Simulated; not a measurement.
The system is TlFe2S2.

```
CELL_PARAMETERS angstrom
-1.81301 1.81301 7.26446
1.81301 -1.81301 7.26446
1.81301 1.81301 -7.26446
ATOMIC_POSITIONS crystal
Tl 0.00000 0.00000 0.00000
Fe 0.25000 0.75000 0.50000
Fe 0.75000 0.25000 0.50000
S 0.35272 0.35272 0.00000
S 0.64728 0.64728 0.00000
```

The cell comes from a database or a generator and needn't be the stable form of this composition.

Base run:

```yaml
Program: an electronic-structure code
Functional: PBE
Potentials_or_basis: built-in PAW
Cutoff: "420 eV (not typed: the program's choice for these potentials)"
k_mesh: 9 × 9 × 9
Occupations: fermi-dirac, width 0.05 eV
Spin: collinear spin, ferromagnetic start
Starting_moments: "[0.0, 2.25, 2.25, 0.0, 0.0] μB"
Fixed_moment: 4.5 μB
```

Its results: pressure -3.4 GPa; site moments Tl +0.06; Fe +2.10; S +0.01 μB; largest force 0.784 eV/Å.

Question: After a change of settings the same cell gave: pressure -8.6 GPa; site moments Tl -0.00; Fe +0.75; S -0.03 μB; largest force 2.610 eV/Å. Which change was it?
A. fixed moment from 4.5 μB to 12 μB; moments at the start from [0.0, 2.25, 2.25, 0.0, 0.0] to [0.0, 6.0, 6.0, 0.0, 0.0]
B. fixed moment from 4.5 μB to 6 μB; moments at the start from [0.0, 2.25, 2.25, 0.0, 0.0] to [0.0, 3.0, 3.0, 0.0, 0.0]
C. fixed moment from 4.5 μB to 9 μB; moments at the start from [0.0, 2.25, 2.25, 0.0, 0.0] to [0.0, 4.5, 4.5, 0.0, 0.0]
D. fixed moment from 4.5 μB to 1.5 μB; moments at the start from [0.0, 2.25, 2.25, 0.0, 0.0] to [0.0, 0.75, 0.75, 0.0, 0.0]

Answer: D.

Caveats: the total moment is fixed, so each spin has its own Fermi level; only a ferromagnetic start was run, and an antiferromagnetic order may lie lower in energy; the thresholds are loose for stress; forces of over 1 eV/Å show positions far from the minimum, so gaps and moduli don't describe the material at rest (some runs).

Timing: 7 timed runs behind this (PBE single point; inputs of 5 atoms) took 16 to 31 s of wall time each (median 17 s), on 2 threads of Arm Neoverse V1. Launch command: `dft run input.yaml --threads 2 --pin off --max-ram 5632MiB --backend cpu --events-out ev --progress --plain --runs-dir out`. The hosts were shared with other jobs. The program was a development build.
